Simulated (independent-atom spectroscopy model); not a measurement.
Microprobe k-ratios of CaAs₂O₆

Material: CaAs₂O₆, density 4.572 g/cm³ (from a DFT-relaxed cell). Simulated microprobe data: single-scattering Monte Carlo (8000 tracks, Dirac elastic cross sections, Joy-Luo stopping), k-ratios against notional pure-element standards, absorption on the way out, no fluorescence or Coster-Kronig feeding. H to Be give no line. Absorption of lines under 1 keV comes from tables that are poor there, so their k-ratios are uncertain by tens of per cent; lines near an edge of the matrix are ill-defined too.

Input settings:

```yaml
task: "epma"
elements: ["Ca", "As", "O"]
counts: [1, 2, 6]
density: 4.572   # g/cm^3
beam_energy: 15.0   # keV
take_off_angle: 40   # deg
```

Beam 15 keV at normal incidence, take-off angle 40°.

```
 line  mass share (%)  k-ratio  k / mass fraction  escaping fraction  mean depth (nm)
Ca Kα            14.0    0.137               0.98               0.91              340
As Lα            52.4    0.398               0.76               0.63              400
 O Kα            33.6    0.124               0.37               0.21              420
```

Run: 0.70 s of CPU time on 1 thread of Intel(R) Xeon(R) Processor @ 2.60GHz (shared host), peak memory 0.87 GiB. The time includes the standards where they had not yet been cached.
